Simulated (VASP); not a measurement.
Runs of VASP 6.6.1 on ThSb. The structure is cubic, space group Fm-3m (No. 225). Conventional cell: a = 6.318 Å, b = 6.318 Å, c = 6.318 Å, α = 90.00°, β = 90.00°, γ = 90.00°. Th (site symmetry m-3m) has 6 Sb at 3.16 Å as nearest neighbours. Sb (site symmetry m-3m) has 6 Th at 3.16 Å as nearest neighbours. 

```csv
task,cell,gap on the mesh (eV),pressure (GPa)
electric field gradients,as given,none,2.1
single point,as given,none,2.1
electric field gradients,"volume scaled by 1.04, crystal datasets",none,(a)
single point,volume scaled by 0.96,none,6.1
```

Alike in all rows: level PBE; potentials or basis VASP PAW PBE potentials, release 64 (Th, Sb); no spin polarisation; k mesh 9 × 9 × 9; cutoff (eV) 520; smearing fermi-dirac 0.05 eV.

Problem. Estimate the missing entries.

Solution. (a) -1.1.

Caveats: spin-orbit coupling is left out, which moves the levels of the heavy elements.

A k mesh can miss the band edges, and the runs leave out spin-orbit coupling on Sb, Th.

A gap of «none» marks a metal or a gap under the smearing width.

Time and hardware: 4 timed runs behind this (inputs of 2 atoms) needed 64 s to 3.1 min of wall time each, on one MPI rank of Intel Xeon Platinum 8488C (Sapphire Rapids). Launch command: `mpirun -np 1 vasp_std > vasp.out`. The hosts were shared with other jobs.
